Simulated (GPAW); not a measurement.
Crystal: Ta2CN.

```xyz
4
Lattice="3.1468 0.0000 0.0000 0.0000 3.1468 0.0000 0.0000 0.0000 4.4577" Properties=species:S:1:pos:R:3 pbc="T T T"
Ta    1.5734    1.5734    2.2288
Ta    0.0000    0.0000    0.0000
N     1.5734    1.5734    0.0000
C     0.0000    0.0000    2.2288
```

The cell comes from a database or a generator and needn't be the stable form of this composition.

Base run:

```yaml
Program: GPAW 26.7.0
Functional: PBEsol
Potentials_or_basis: PAW data sets generated in the run's folder for this functional
Cutoff: 800 eV
Basis: pw
k_mesh: 7 × 7 × 5
Occupations: fermi-dirac, width 0.05 eV
Spin: no spin polarisation
Hubbard_terms: Ta d U = 3 eV
```

Its results: pressure -2.4 GPa.

**Question.** After a change of settings the same cell gave: pressure 6.5 GPa. Which change was it?
A. hubbard terms from Ta d U = 3 eV to Ta d U = 6 eV
B. k mesh from 7 × 7 × 5 to 8 × 8 × 6; hubbard terms from Ta d U = 3 eV to none
C. hubbard terms from Ta d U = 3 eV to Ta d U = 4 eV
D. hubbard terms from Ta d U = 3 eV to none

**Answer.** A.

Caveats: U without spin polarisation on a metal has little footing.

Not every run made on this cell is shown here.

Wall-clock times with 4 atoms in the input: PBEsol+U band structure (6 runs), 47 to 55 s each; PBEsol band structure (2 runs), 49 s to 2 min each; PBEsol single point, 87 s. They ran on one thread of AMD EPYC 9R45 (Zen 5) or Arm Neoverse V2. Each time covers all that its run computed. The hosts were shared, so the times are rough.
